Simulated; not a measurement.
## HfTi: the effect of target pressure

HfTi:

```
CELL_PARAMETERS angstrom
3.08615 0.00000 0.00000
-1.54307 2.67268 0.00000
0.00000 0.00000 4.82926
ATOMIC_POSITIONS crystal
Hf 0.66667 0.33333 0.50000
Ti 0.33333 0.66667 0.00000
```

The cell comes from a database or a generator and needn't be the stable form of this composition.

Alike in all runs:

- Program: an electronic-structure code
- Task: relaxation of cell and atoms
- Functional: PBE
- Potentials or basis: built-in PAW
- Cutoff: 420 eV (not typed: the program's choice for these potentials)
- k mesh: 10 × 10 × 6
- Occupations: fermi-dirac, width 0.05 eV
- Spin: no spin polarisation

Each run relaxes the cell or the atoms first.

| target pressure | relaxed volume (Å³/atom) |
| --- | --- |
| 0 GPa | 20.11 |
| 2 GPa | 19.74 |
| 5 GPa | 19.24 |
| 10 GPa | 18.52 |
| 20 GPa | ? |
| 30 GPa | 16.45 |

**Question.** What does the run with target pressure 20 GPa give?

**Answer.** Relaxed volume 17.36 Å³/atom.

Worked out: In Murnaghan's law V^(-B') rises as a straight line in P. The other rows fit best with B' = 3.3, V0 = 20.11 Å³/atom and B0 = 105 GPa, which gives 17.35 Å³/atom at 20 GPa, against the run's 17.36.

Caveats: the plane-wave basis is chosen anew once the cell has moved, so the energies of steps on either side of that aren't comparable; the volume moved by over 15 % (some runs).

Time and hardware: 6 timed runs behind this (PBE cell relaxation; inputs of 2 atoms) needed 16 to 24 s of wall time each (median 17 s), on 2 threads of Arm Neoverse V2. Launch command: `dft run input.yaml --threads 2 --pin off --max-ram 5632MiB --backend cpu --events-out ev --progress --plain --runs-dir out`. The hosts were shared, and the program was a development build.
